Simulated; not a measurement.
**What spin–orbit coupling does to the bands of YS**

```
Y S
1.0
     0.00000    2.74365    2.74365
     2.74365    0.00000    2.74365
     2.74365    2.74365    0.00000
Y S
1 1
Cartesian
  2.7437 2.7437 2.7437
  0.0000 0.0000 0.0000
```

Atoms are numbered in the order listed.

The cell is COD entry 1539528, as deposited and not checked against the literature; nothing was relaxed.

Spin polarisation is left out, and whether a magnetic state lies lower isn't shown here.

All numbers are computed: DFT, PBE, all-electron LAPW, scalar-relativistic; DFT, PBE, all-electron LAPW, Dirac equation with spin-orbit coupling.

Numerical set-up: a Γ-centred 8×8×8 k mesh, Fermi–Dirac smearing of 0.01 eV, basis error target 0.25 meV/atom, no spin polarisation.

Levels between -4 and 0 eV, each run counted from its own valence-band top where it has a gap, else its Fermi level. Scalar levels are listed once for both spins; with the coupling every spinor state is counted. Levels near the edges of the range can cross them.

(1) At Γ (0.000, 0.000, 0.000) the scalar-relativistic levels are -3.45 (×3), -0.18 (×3). What are they with spin–orbit coupling?

Results:

(1) -3.54 (×2), -3.41 (×4), -0.20 (×4), -0.16 (×2).

Of two timed runs behind this (inputs of 2 atoms), the shorter took 4.5 s of wall time and the longer 52 s, on one thread of Intel Xeon Platinum 8488C (Sapphire Rapids), where recorded. Launch command of the longer: `dft run input.yaml --threads 1 --pin off --max-ram 2048MiB --backend cpu --events-out ev --progress --plain --runs-dir out`. Some hosts were shared, and the program was a development build.
